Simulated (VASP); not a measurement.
# GaP (P6_3mc) in VASP: equation of state, part 2 of 2

VASP 6.6.1. Earlier steps stand in the parts before.

### 7 Equation of state, PBEsol, 21.45 Å³/atom (volume scaled by 1.06)

File INCAR:

```
PREC = Accurate
ENCUT = 520
EDIFF = 1E-7
ISMEAR = -1
SIGMA = 0.05
LREAL = F
LASPH = T
NELM = 60
ALGO = Normal
ISIF = 2
LWAVE = F
LCHARG = F
GGA = PS
NBANDS = 26
```

File KPOINTS:

```
regular mesh
0
Gamma
  8 8 4
```

File POSCAR:

```
GaP
1.0
    3.9170658349      0.0000000000      0.0000000000
   -1.9585329174      3.3922785213      0.0000000000
    0.0000000000      0.0000000000      6.4571394150
Ga P
2 2
Direct
    0.3333333333      0.6666666667      0.0000544900
    0.6666666667      0.3333333333      0.5000544900
    0.3333333333      0.6666666667      0.3739455100
    0.6666666667      0.3333333333      0.8739455100
```

Potentials or basis: VASP PAW PBE potentials, release 64 (Ga_d, P).

Run with:

```console
$ cat potpaw_PBE.64/Ga_d/POTCAR potpaw_PBE.64/P/POTCAR > POTCAR
$ mpirun -np 1 vasp_std > vasp.out
```

OUTCAR:

```text
PREC = Accurate
   ENCUT = 520
   EDIFF = 1E-7
   ISMEAR = -1
   LREAL = F
   LASPH = T
   NELM = 60
   ISIF = 2
   GGA = PS

 Found     30 irreducible k-points:

 Following reciprocal coordinates:
            Coordinates               Weight
  0.000000  0.000000  0.000000      1.000000
  0.125000  0.000000  0.000000      6.000000
  0.250000  0.000000  0.000000      6.000000
  0.375000  0.000000  0.000000      6.000000
  0.500000  0.000000  0.000000      3.000000
  0.125000  0.125000  0.000000      6.000000
   k-points           NKPTS =     30   k-points in BZ     NKDIM =     30   number of bands    NBANDS=     26
   number of dos      NEDOS =    301   number of ions     NIONS =      4
   total plane-waves  NPLWV =  43200
   dimension x,y,z NGX =    30 NGY =   30 NGZ =   48
   dimension x,y,z NGXF=    60 NGYF=   60 NGZF=   96
   ions per type =               2   2
   NGX,Y,Z   is equivalent  to a cutoff of  12.73, 12.73, 12.36 a.u.
   NGXF,Y,Z  is equivalent  to a cutoff of  25.46, 25.46, 24.72 a.u.
 SYSTEM =  unknown system
   PREC   = accura    normal or accurate (medium, high low for compatibility)
   ISTART =      0    job   : 0-new  1-cont  2-samecut
   ICHARG =      2    charge: 1-file 2-atom 10-const
   ISPIN  =      1    spin polarized calculation?
   LNONCOLLINEAR =      F non collinear calculations
   LSORBIT =      F    spin-orbit coupling
   LASPH  =      T    aspherical Exc in radial PAW
   ENCUT  =  520.0 eV  38.22 Ry    6.18 a.u.   7.28  7.28 12.01*2*pi/ulx,y,z
   NELM   =     60;   NELMIN=  2; NELMDL= -5     # of ELM steps
   EDIFF  = 0.1E-06   stopping-criterion for ELM
   LREAL  =      F    real-space projection
   EDIFFG = 0.1E-05   stopping-criterion for IOM
   NSW    =      0    number of steps for IOM
   IBRION =     -1    ionic relax: 0-MD 1-quasi-New 2-CG
   NFREE  =      0    steps in history (QN), initial steepest desc. (CG)
   ISIF   =      2    stress and relaxation
   ISYM   =      2    0-nonsym 1-usesym 2-fastsym
   POTIM  = 0.5000    time-step for ionic-motion
   TEBEG  =    0.0;   TEEND  =   0.0 temperature during run
   PSTRESS=    0.0 pullay stress
   NELECT =      36.0000    total number of electrons
   NUPDOWN=      -1.0000    fix difference up-down
   EMIN   =  10.00;   EMAX   =-10.00  energy-range for DOS
   EFERMI =   0.00;   METHOD = LEGACY
   ISMEAR =    -1;   SIGMA  =   0.05  broadening in eV -4-tet -1-fermi 0-gaus
   EFERMI_NEDOS =   21; number of points for ismear=-14 and -15
   IALGO  =     38    algorithm
   IMIX   =      4    mixing-type and parameters
     AMIX     =   0.40;   BMIX     =  1.00
     AMIX_MAG =   1.60;   BMIX_MAG =  1.00
  volume/ion in A,a.u.               =      21.45       144.75
  Fermi-wavevector in a.u.,A,eV,Ry     =   1.225589  2.316027 20.436878  1.502068
  Thomas-Fermi vector in A             =   2.360621
   LORBIT       =      0    0 simple, 1 ext, 2 COOP (PROOUT), +10 PAW based schemes
   GGA     = PS    functional components
   LHFCALC =     F    Hartree Fock is set to
   AEXX    =    0.0000 exact exchange contribution
   IVDW    =     0    specifies the selected vdW correction
   LEPSILON=     F    determine dielectric tensor
   LRPA    =     F    only Hartree local field effects (RPA)
 non-spin polarized calculation
  energy-cutoff  :      520.00
  volume of cell :       85.80
 maximum number of plane-waves:      2364
 NGX is ok and might be reduce to    30
   NGX = 15   NGY = 15   NGZ = 25

 number of electron      36.0000022 magnetization

 Free energy of the ion-electron system (eV)
  ---------------------------------------------------
  ext. energy  EPLUGINS =         0.00000000
  ---------------------------------------------------
  free energy    TOTEN  =       -19.72510992 eV

  energy without entropy =      -19.72510973  energy(sigma->0) =      -19.72510982

 E-fermi :   4.6691     XC(G=0):  -9.7547

 val. band max:        4.0868888342   @ k =   0.0000   0.0000   0.0000
 cond. band min:       5.2161635658   @ k =   0.0000   0.0000   0.0000
 fundamental gap:      1.1292747316
 Fermi energy:         4.6690578119

 k-point     1 :       0.0000    0.0000    0.0000
  band No.  band energies     occupation
      1     -10.5264      2.00000
      2     -10.4615      2.00000
      3     -10.4576      2.00000
      4     -10.4576      2.00000
      5     -10.4456      2.00000
      6     -10.4456      2.00000
[... 18 lines left out ...]
     25       9.4911      0.00000
     26      11.9447      0.00000
[... 122 lines left out ...]
      4     -10.4484      2.00000
      5     -10.4330      2.00000
      6     -10.4322      2.00000
[... 18 lines left out ...]
     25      10.3890      0.00000
     26      11.2639      0.00000

 [... further k-points ...]

------------------------ aborting loop because EDIFF is reached ----------------------------------------

  FORCE on cell =-STRESS in cart. coord.  units (eV):
  Direction    XX          YY          ZZ          XY          YZ          ZX
  --------------------------------------------------------------------------------------
  -------------------------------------------------------------------------------------
  Total       -2.5651068     -2.5651068     -2.6148386     -0.0000000      0.0000000     -0.0000000
  in kB      -47.8986741    -47.8986741    -48.8273259     -0.0000000      0.0000000     -0.0000000
  external PRESSURE =     -48.2082247 kB  Pullay stress =       0.0000000 kB

 VOLUME and BASIS-vectors are now :
 -----------------------------------------------------------------------------
  energy-cutoff  :      520.00
  volume of cell :       85.80
      direct lattice vectors                 reciprocal lattice vectors
     3.917065835  0.000000000  0.000000000     0.255293131  0.147393558  0.000000000
    -1.958532917  3.392278521  0.000000000     0.000000000  0.294787115  0.000000000
     0.000000000  0.000000000  6.457139415     0.000000000  0.000000000  0.154867339

 POSITION                                       TOTAL-FORCE (eV/Angst)
 -----------------------------------------------------------------------------------
     -0.00000      2.26152      0.00035         0.000000     -0.000000     -0.020938
      1.95853      1.13076      3.22892         0.000000      0.000000     -0.020938
     -0.00000      2.26152      2.41462        -0.000000      0.000000      0.020938
      1.95853      1.13076      5.64319         0.000000     -0.000000      0.020938
 -----------------------------------------------------------------------------------
    total drift:                               -0.000000     -0.000000     -0.000259

  FREE ENERGIE OF THE ION-ELECTRON SYSTEM (eV)
  ---------------------------------------------------
  free  energy   TOTEN  =       -19.7251099185 eV

  energy  without entropy=      -19.7251097260  energy(sigma->0) =      -19.72510982
```

OSZICAR:

```text
N       E                     dE             d eps       ncg     rms          rms(c)
DAV:   1     0.237501987835E+03    0.23750E+03   -0.17163E+04  1596   0.201E+03
DAV:   2     0.884176755811E+01   -0.22866E+03   -0.22024E+03  1680   0.431E+02
DAV:   3    -0.193110755255E+02   -0.28153E+02   -0.27636E+02  1922   0.123E+02
DAV:   4    -0.202326253462E+02   -0.92155E+00   -0.91853E+00  1868   0.225E+01
DAV:   5    -0.202572831216E+02   -0.24658E-01   -0.24628E-01  2114   0.342E+00    0.548E+00
DAV:   6    -0.197914118888E+02    0.46587E+00   -0.79038E-01  2230   0.131E+01    0.322E+00
DAV:   7    -0.197291715045E+02    0.62240E-01   -0.30609E-01  1856   0.308E+00    0.124E+00
DAV:   8    -0.197255165719E+02    0.36549E-02   -0.59005E-02  2006   0.297E+00    0.158E-01
DAV:   9    -0.197249223792E+02    0.59419E-03   -0.84638E-03  2002   0.154E+00    0.595E-02
DAV:  10    -0.197250235929E+02   -0.10121E-03   -0.10148E-03  2014   0.306E-01    0.279E-02
DAV:  11    -0.197251160877E+02   -0.92495E-04   -0.20650E-04  1942   0.974E-02    0.225E-02
DAV:  12    -0.197251107404E+02    0.53472E-05   -0.18905E-05  1860   0.403E-02    0.166E-02
DAV:  13    -0.197251101889E+02    0.55156E-06   -0.61142E-06  1880   0.945E-03    0.631E-03
DAV:  14    -0.197251099021E+02    0.28681E-06   -0.14495E-06  2322   0.176E-02    0.321E-03
DAV:  15    -0.197251099185E+02   -0.16467E-07   -0.12999E-07  1206   0.264E-03
   1 F= -.19725110E+02 E0= -.19725110E+02  d E =-.192492E-06
```

stdout:

```text
POSCAR found type information on POSCAR GaP
 POSCAR found :  2 types and       4 ions
 scaLAPACK will be used
 -----------------------------------------------------------------------------
|                                                                             |
|                                                                             |
|     You enforced a specific xc type in the INCAR file but a different       |
|     I HOPE YOU KNOW WHAT YOU ARE DOING!                                     |
|                                                                             |
 -----------------------------------------------------------------------------

 LDA part: xc-table for (Slater+PW92), standard interpolation
 POSCAR, INCAR and KPOINTS ok, starting setup
 FFT: planning ... GRIDC
 FFT: planning ... GRID_SOFT
 FFT: planning ... GRID
 WAVECAR not read
 entering main loop
```

It took 41 s on 1 thread of Intel Xeon 6975P-C (Granite Rapids), shared host; peak memory 0.21 GiB.

Results:

| Item | Value |
| --- | --- |
| Free energy | -19.7251 eV |
| Pressure | -4.8 GPa |
| Largest force | 0.021 eV/Å |
| Band gap on the k mesh | 1.13 eV, direct |

Caveat: the PAW data sets were made with another functional, which shifts forces and pressure a little.

### 8 Equation of state, PBEsol

No new run: the results of the series are fitted here.

Results:

| Property | Result |
| --- | --- |
| Equilibrium volume | 20.09 Å³/atom |
| Bulk modulus at fixed shape and positions | 84 GPa |
| Pressure derivative of the bulk modulus | 4.5 |

Energy against volume, from the lowest point:
```tsv
volume (Å³/atom)	energy (meV/atom)
19.022	16.14
19.427	5.78
19.831	0.59
20.236	0.00
20.641	3.54
21.046	10.79
21.450	21.36
```

Caveat: the cell was scaled at fixed shape and fractional positions, which overstates the stiffness of a crystal with free parameters, most of all of layers and chains; the PAW data sets were made with another functional, which shifts forces and pressure a little.
